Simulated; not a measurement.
**LaHg2: one input, then a changed one**

The cell is COD entry 1523851, as deposited and not checked against the literature; nothing was relaxed.

First run: DFT, PBE, all-electron PAW with datasets made for the crystal, scalar-relativistic.

Command: `dft run input.yaml --threads 1 --pin off --max-ram 3072MiB --backend cpu --events-out ev --progress --plain --runs-dir out` The run took about 18 s on 1 thread of a shared machine.

```yaml
crystal:
  lattice:
    - [4.9579982887, 0.0, 0.0]
    - [-2.4789991444, 4.29375247, 0.0]
    - [0.0, 0.0, 3.64]
  atoms:
    - { symbol: La, position: [0.0, 0.0, 0.0] }
    - { symbol: Hg, position: [0.3333333333, 0.6666666667, 0.5] }
    - { symbol: Hg, position: [0.6666666667, 0.3333333333, 0.5] }
kpoints:
  mp_grid: { grid: [8, 8, 9] }
  band_path:
    path:
      - [0.0, 0.0, 0.0]
      - [0.5, 0.0, 0.0]
      - [0.3333333333, 0.3333333333, 0.0]
      - [0.0, 0.0, 0.0]
      - [0.0, 0.0, 0.5]
      - [0.5, 0.0, 0.5]
      - [0.3333333333, 0.3333333333, 0.5]
      - [0.0, 0.0, 0.5]
      - [0.5, 0.0, 0.5]
    npoints: 8
scf:
  occupations: { method: fermi_dirac, width: 0.08 }
hamiltonian:
  xc: pbe
  pseudopotentials: { kind: all_electron, datasets: crystal }
output:
  forces: true
  stress: true
  eigenvalues: true
  efg: { contact_densities: true }
```

Result: converged; pressure 3.48 GPa; 10 SCF iterations.

Spin–orbit coupling is left out, though it moves levels of the heavy atoms by tenths of an eV or more.

A second run of a changed input logged this at its end:

```
the run starts again with another attempt (closed shells among the bands, smaller spheres; recipe 0542d443a049.33; cutoff 600.0 eV, the density's 2400.0 eV; 92 passes left). Why: the norm of a band or of a sum of bands, with what the atoms' spheres take of it, is -0.413, and has to be over 0.02 (hamiltonian.pseudopotentials.dataset_attempts: first makes no other)
Basis set: ecut = 600 eV, 2583 PW (Γ), exchange–correlation on 80×80×60 points (8 copies of the dense FFT grid, shifted against one another)
Bands: 38, of which v1, the nominal top of the filled ones, is band 26 counted from 1 (25 counted from 0)
Non-local potential: Hg, projectors of the file, l = 0: 2, l = 1: 2, l = 2: 2
PAW one-centre angular grid: La, 590 points (default); XC on its mesh's 1809 points in the sphere
PAW one-centre angular grid: Hg, 590 points (default); XC on its mesh's 1773 points in the sphere
iter 1 solved again at ethr=8.99e-3 eV; its pass at ethr=1.00e-1 eV (dr2=4.59e0 eV) is discarded
SCF iter   1: F=—  HF=-1298770.443205 eV  |F-HF|=—  |Δ(HF+E_count)|=         —  Δρ=5.35e-2  dr2=4.63e0  ethr=8.99e-3  ⟨swp⟩=2.2  Hψ=9951  notcnv=0
SCF iter   2: F=—  HF=-1298774.861362 eV  |F-HF|=—  |Δ(HF+E_count)|=    4.42e0  Δρ=9.79e-2  dr2=1.56e1  ethr=8.99e-3  ⟨swp⟩=5.0  Hψ=6450  notcnv=0
SCF iter   3: F=—  HF=-1298823.589194 eV  |F-HF|=—  |Δ(HF+E_count)|=    4.87e1  Δρ=1.33e0  dr2=2.26e3  ethr=8.99e-3  ⟨swp⟩=4.5  Hψ=7106  notcnv=0
the run starts again with another attempt (closed shells among the bands, smaller spheres; spheres solved at energies with 0.5 times the usual spacing; recipe 5b3be5424dfa.33; cutoff 600.0 eV, the density's 2400.0 eV; 88 passes left). Why: the norm of a band or of a sum of bands, with what the atoms' spheres take of it, is -57.196, and has to be over 0.02 (hamiltonian.pseudopotentials.dataset_attempts: first makes no other)
iter 1 solved again at ethr=8.99e-3 eV; its pass at ethr=1.00e-1 eV (dr2=4.59e0 eV) is discarded
SCF iter   1: F=—  HF=-1298770.443205 eV  |F-HF|=—  |Δ(HF+E_count)|=         —  Δρ=5.35e-2  dr2=4.63e0  ethr=8.99e-3  ⟨swp⟩=2.2  Hψ=9951  notcnv=0
SCF iter   2: F=—  HF=-1298774.861363 eV  |F-HF|=—  |Δ(HF+E_count)|=    4.42e0  Δρ=9.79e-2  dr2=1.56e1  ethr=8.99e-3  ⟨swp⟩=5.0  Hψ=6450  notcnv=0
SCF iter   3: F=—  HF=-1298823.589170 eV  |F-HF|=—  |Δ(HF+E_count)|=    4.87e1  Δρ=1.33e0  dr2=2.26e3  ethr=8.99e-3  ⟨swp⟩=4.5  Hψ=7106  notcnv=0
Error: the norm of a band or of a sum of bands, with what the atoms' spheres take of it, is -54.772, and has to be over 0.02; with hamiltonian.pseudopotentials.dataset_attempts: first (leave it out) a run has one attempt alone, as have the first cell under checkpoint.read, a study of thermal expansion and a cell behind the run's first close except in relaxations and dynamics; check the atoms' distances and scf.occupations, raise scf.max_iter, set a smaller hamiltonian.pseudopotentials.dataset_error (without dataset_recipe), or set another kind (and leave the keys of all_electron out)
```

Question: What was wrong with the input?

Answer: Mixing far too strong, by this change (others could give a like log):
```diff
@@ -24,4 +24,6 @@
 scf:
   occupations: { method: fermi_dirac, width: 0.08 }
+  mixing: { algorithm: anderson, beta: 0.95, ndim: 1, preconditioner: none }
+  max_iter: 100
 hamiltonian:
   xc: pbe
```
